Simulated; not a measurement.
What moves the pressure of Zr?

```yaml
crystal:
  lattice:
    - [0.00000, 2.25500, 2.25500]
    - [2.25500, 0.00000, 2.25500]
    - [2.25500, 2.25500, 0.00000]
  atoms:
    - { symbol: Zr, position: [0.00000, 0.00000, 0.00000] }
```

Conventional cell: a = 4.510 Å, b = 4.510 Å, c = 4.510 Å, α = 90.00°, β = 90.00°, γ = 90.00°. Around Zr (atom 1) lie 12 Zr at 3.19 Å.

The cell is COD entry 1534901, as deposited and not checked against the literature; nothing was relaxed.

Computed with an electronic-structure code, DFT, PBE, all-electron LAPW, scalar-relativistic.

Settings: a Γ-centred 13×13×13 k mesh, Fermi–Dirac smearing of 0.05 eV, basis error target 0.5 meV/atom, no spin polarisation.

In this reference run the pressure is 1.2 GPa (positive in compression). Each change below is made alone, on the same k mesh, with fractional coordinates held unless an atom is moved; x, y and z are the Cartesian axes.

Question: Order the changes by the shift of the pressure, most negative first.
A. functional r2scan
B. z strained by -1.5 % at fixed volume
C. volume scaled by 1.02
D. no relativity
E. functional pbesol
F. functional lda

Answer: F (-6.8 GPa), E (-3.9 GPa), C (-1.8 GPa), D (-0.4 GPa), B (0.0 GPa), A (+0.6 GPa).

Time and hardware: 7 timed runs behind this needed 5.2 to 10 s of wall time each (median 5.9 s), on one thread (processor not recorded). The program was a development build.
